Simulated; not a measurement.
**Debugging a calculation of AlNi**

Intended: AlNi, r2SCAN, plane waves and PAW. The input:

```yaml
crystal:
  lattice:
    - [1.938694, -1.95319015, 0.0]
    - [1.938694, 1.95319015, 0.0]
    - [0.0, 0.0, 3.0994300413]
  atoms:
    - { symbol: Al, position: [0.0, 0.0, 0.0] }
    - { symbol: Ni, position: [0.5, 0.5, 0.5] }
basis:
  ecutwfc: 500
kpoints:
  mp_grid: { grid: [16, 16, 14] }
hamiltonian:
  xc: r2scan
scf:
  occupations: { method: gaussian, width: 0.1 }
  n_extra_bands: 0
output:
  forces: true
  stress: true
  eigenvalues: true
```

Command:

```bash
dft run input.yaml --threads 1 --pin off --max-ram 2560MiB --backend cpu --events-out ev --progress --plain --runs-dir out
```

From the log:

```text
Error: inconsistent input (scf.n_extra_bands, scf.occupations.method): n_bands = 11 leaves no empty band above the 11 bands per channel that the deck's 21 electrons occupy, and the occupations search for the Fermi level (a smearing at a finite width, or tetrahedra): a level found among occupied bands alone can fill a metal as an insulator …
```

Problem. What is wrong, and how is it cured?

Solution. The fault is no empty bands beside a smearing. A smearing spreads electrons over states above the Fermi level, and these must be among the bands solved. The cure is more bands.

Mended input, as a difference:

```diff
 scf:
-  n_extra_bands: 0
```

With the mended input the run converges and gives no gap, a pressure of 0.56 GPa.

The mended run took 70 s on 1 thread of Intel(R) Xeon(R) Processor @ 2.50GHz (Skylake/Cascade Lake) (shared host), peak memory 0.57 GiB.